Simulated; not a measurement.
## ZnS: what 6 defects on S sites do to their neighbours

Host: ZnS (wurtzite type, P6_3mc), a cell from the COD. Each run holds one defect in a supercell and relaxes the ions at the host's lattice; DFT with the program (plane waves and PAW, scalar-relativistic, PBE). Charged cells have a uniform background.

Task: How do the neighbours respond to each defect?

Result: 

```
  defect  cell charge  atoms in the cell  neighbours in the host (Å)  after relaxing (Å)  change (%)  gap on the mesh (eV)
 vacancy           +2                 31           4 Zn at 2.31–2.40           2.75–2.95       +19.7                   1.3
 P for S           -1                 32           4 Zn at 2.31–2.40                2.26        -3.2                   1.5
Cl for S           +1                 32           4 Zn at 2.31–2.40           2.53–2.60        +8.9                   2.1
Se for S            0                 32           4 Zn at 2.31–2.40                2.41        +3.4                   2.2
Br for S           +1                 48           4 Zn at 2.31–2.40           2.59–2.65       +12.0                   2.2
Te for S            0                 32           4 Zn at 2.31–2.40           2.52–2.55        +8.3                   1.8
```

The neighbours move outwards for vacancy (+2), Cl for S (+1), Se for S, Br for S (+1) and Te for S. They move inwards for P for S (-1). The widest shell is that of vacancy (+2) (+19.7 %), the tightest that of P for S (-1) (-3.2 %). Over the substituted atoms the rank correlation of the mean distance with the covalent radius of the new atom is 0.05; the charge of the cells differs too.

The perfect cells hold 32 to 48 atoms, so the defects feel their images, and rows with different cells compare less closely. The calculated pressure of the neutral cells reaches 4 GPa. The atoms started on their sites, so minima off the site may be missed. Runs in which the defect rebuilt its surroundings (a neighbour moved by more than 0.75 Å, or the shell split) are left out, so the table shows the tamer cases.

Cost: 6 timed runs behind this (inputs of 31 to 48 atoms) took 5.5 to 9.5 min of wall time each (median 6.8 min), on 1 to 4 threads of various AMD EPYC and Arm Neoverse processors. Launch command of the longest: `dft run input.yaml --threads 1 --pin off --max-ram 3072MiB --backend cpu --events-out ev --progress --plain --runs-dir out`. The machines were shared, and the program was a development build.
